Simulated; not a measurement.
InSe: the effect of target pressure

Crystal: InSe.

```
CELL_PARAMETERS angstrom
5.82639 -2.05465 0.00000
5.82639 2.05465 0.00000
-1.72323 0.00000 4.77135
ATOMIC_POSITIONS crystal
In 0.88820 0.88820 0.04684
In 0.11180 0.11180 0.95316
Se 0.66093 0.66093 0.66896
Se 0.33907 0.33907 0.33104
```

The cell comes from a database or a generator and needn't be the stable form of this composition.

Alike in all runs:

```yaml
Program: an electronic-structure code
Task: relaxation of cell and atoms
Functional: PBEsol
Potentials_or_basis: built-in PAW
Cutoff: "420 eV (not typed: the program's choice for these potentials)"
k_mesh: 7 × 7 × 6
Occupations: fermi-dirac, width 0.05 eV
Spin: no spin polarisation
```

Each run relaxes the cell or the atoms first.

```tsv
target pressure	relaxed volume (Å³/atom)
0 GPa	25.79
2 GPa	24.06
5 GPa	22.61
10 GPa	21.44
20 GPa	19.78
30 GPa	?
```

Task: What does the run with target pressure 30 GPa give?

Result: Relaxed volume 18.41 Å³/atom.

Worked out: A parabola through the other rows of the relaxed volume, of slope 0.335 Å³/atom per GPa there, extrapolates to 21.65 Å³/atom, against the run's 18.41.

Caveats: the plane-wave basis is chosen anew once the cell has moved, so the energies of steps on either side of that aren't comparable; the PAW data sets come from PBE, with cores solved anew for the run's functional, which leaves a small shift of forces and pressure; the volume moved by over 15 % (some runs).

Time and hardware: 6 timed runs behind this (PBEsol cell relaxation; inputs of 4 atoms) took 95 s to 3.5 min of wall time each (median 2.7 min), on 2 threads of Arm Neoverse V2. Launch command: `dft run input.yaml --threads 2 --pin off --max-ram 5632MiB --backend cpu --events-out ev --progress --plain --runs-dir out`. The hosts were shared with other jobs. The program was a development build.
